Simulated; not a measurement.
## ThPb3 under changes of volume

One of the cells (29.182 Å³/atom); the others are scaled copies at fixed shape and fractional positions:

```
Th Pb
1.0
     4.88715    0.00000    0.00000
     0.00000    4.88715    0.00000
     0.00000    0.00000    4.88715
Th Pb
1 3
Direct
  0.00000 0.00000 0.00000
  0.50000 0.50000 0.00000
  0.50000 0.00000 0.50000
  0.00000 0.50000 0.50000
```

```yaml
Program: an electronic-structure code
Functional: PBE
Potentials_or_basis: built-in PAW
Cutoff: "420 eV (not typed: the program's choice for these potentials)"
k_mesh: 6 × 6 × 6
Occupations: fermi-dirac, width 0.05 eV
Spin: no spin polarisation
```

| volume (Å³/atom) | energy over the lowest point (meV/atom) | pressure (GPa) |
| --- | --- | --- |
| 27.465 | 37.58 | 5.7 |
| 28.037 | 20.41 | 4.0 |
| 28.609 | 8.80 | 2.6 |
| 29.182 | ? | ? |
| 29.754 | 0.00 | 0.0 |
| 30.326 | 1.82 | -1.0 |

Task: What does the run at 29.182 Å³/atom give?

Result: Energy over the lowest point 2.18 meV/atom; pressure 1.2 GPa.

Worked out: A Birch-Murnaghan fit of order 3 (a polynomial in V^(-2/3)) to the other rows has its minimum at 29.77 Å³/atom with B0 = V·E''(V) = 58 GPa and B' = 4.8. It gives 2.17 meV/atom at 29.182 Å³/atom, against the run's 2.18, and -dE/dV = 1.2 GPa, against 1.2.

Energies are extrapolated to zero smearing.

Timing: 6 timed runs behind this (PBE single point; inputs of 4 atoms) took 2.4 to 3.4 s of wall time each (median 2.6 s), on 2 threads of Arm Neoverse V1. Launch command: `dft run input.yaml --threads 2 --pin off --max-ram 5120MiB --backend cpu --events-out ev --progress --plain --runs-dir out`. The hosts were shared, so the times are rough. The program was a development build.
